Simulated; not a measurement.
## Varying the input for ZnPt

All trials start from this input:

```yaml
crystal:
  lattice:
    - [2.864, 0.0, 0.0]
    - [0.0, 2.864, 0.0]
    - [0.0, 0.0, 3.51]
  atoms:
    - { symbol: Zn, position: [0.5, 0.5, 0.5] }
    - { symbol: Pt, position: [0.0, 0.0, 0.0] }
basis:
  ecutwfc: 420
kpoints:
  mp_grid: { grid: [6, 6, 4] }
hamiltonian:
  xc: pbe
scf:
  occupations: { method: gaussian, width: 0.1 }
output:
  forces: true
  stress: true
  eigenvalues: true
```

Command:

```bash
dft run input.yaml --threads 1 --pin off --max-ram 1331MiB --backend cpu --events-out ev --progress --plain --runs-dir out
```

The run converges in 6 SCF iterations on 30 irreducible k-points: pressure 1.92 GPa, no gap.

Settings here are deliberately varied, not converged. Each trial's input is given as a difference from the reference's; energies are extrapolated to zero smearing where there is one, and pressure is positive in compression. Charged cells sit in a uniform background, and their pressures hang on that convention.

Trial 1:

```diff
+total_charge: 1
```

The run converges in 9 SCF iterations on 30 irreducible k-points: pressure 5.14 GPa (with the neutralising background of the charged cell), no gap.

Trial 2:

```diff
 kpoints:
-  mp_grid: { grid: [6, 6, 4] }
+  mp_grid: { grid: [2, 2, 2] }
 hamiltonian:
+  hubbard: { sites: [{ species: Pt, l: d, u_eff: 4.5 }] }
 scf:
+  eigensolver: { kind: davidson }
+  max_iter: 75
```

The run converges in 9 SCF iterations on 6 irreducible k-points: pressure 12.23 GPa, no gap. It warns that the count of filled bands differs between k-points. Under a U the state reached may not be the lowest.

Trial 3:

```diff
 hamiltonian:
-  xc: pbe
+  xc: lda
```

The run converges in 6 SCF iterations on 30 irreducible k-points: pressure -11.58 GPa, no gap.

Trial 4:

```diff
 basis:
-  ecutwfc: 420
+  ecutwfc: 250
 kpoints:
-  mp_grid: { grid: [6, 6, 4] }
+  mp_grid: { grid: [2, 2, 2] }
 hamiltonian:
-  xc: pbe
+  xc: pbesol
 scf:
+  lower_state_search: standard
+  mixing: { q_tf: 0.39 }
+  max_iter: 30
+  convergence: { dr2_threshold: "1e-7 eV" }
```

The run converges in 11 SCF iterations on 6 irreducible k-points: pressure 6.72 GPa (unreliable at so low a cutoff), no gap. It warns that the cutoff lies under the recommended one, 420 eV for these potentials; that the SCF threshold is loose for the stress.

Trial 5:

```diff
-basis:
-  ecutwfc: 420
+basis: {}
 hamiltonian:
-  xc: pbe
+  xc: blyp
+  pseudopotentials: { kind: nc }
 scf:
-  occupations: { method: gaussian, width: 0.1 }
+  occupations: { method: fermi_dirac, width: 0.028 }
```

The run converges in 7 SCF iterations on 30 irreducible k-points: at 1143 eV, the cutoff that these potentials take when none is typed, pressure 11.60 GPa, no gap, on another set of potentials (valence electrons Zn 20, Pt 18; in the reference Zn 12, Pt 18).

Trial 6:

```diff
 basis:
-  ecutwfc: 420
+  ecutwfc: "12 Ha"
+  ecutrho_ratio: 12
 scf:
+  lower_state_search: standard
```

The run converges in 6 SCF iterations on 30 irreducible k-points: energy 26.5 meV per atom above the reference, pressure 2.03 GPa, no gap. It warns that the cutoff lies under the recommended one, 420 eV for these potentials.

Trial 7:

```diff
 basis:
-  ecutwfc: 420
+  ecutwfc: "17 Ha"
 hamiltonian:
-  xc: pbe
+  xc: blyp
 scf:
+  max_iter: 30
+  convergence: { dr2_threshold: "1e-5 eV" }
```

The run converges in 6 SCF iterations on 30 irreducible k-points: pressure 12.10 GPa, no gap. It warns that the SCF threshold is loose for the forces; that the SCF threshold is loose for the stress.

Trial 8:

```diff
-basis:
-  ecutwfc: 420
+basis: {}
 scf:
+  n_extra_bands: 3
```

The run converges in 6 SCF iterations on 30 irreducible k-points: the reference's energy to 0.01 meV per atom, pressure 1.92 GPa, no gap.

Wall-clock times with 2 atoms in the input: PBEsol single point, 2.4 s; LDA single point, 4.3 s; PBE single point (4 runs), 3.3 to 6.1 s each; PBE+U single point, 6.1 s; BLYP single point (2 runs), 6.2 to 11 s each. They ran on one thread (processor not recorded). The times give a sense of scale, and aren't a controlled comparison. The program was a development build.
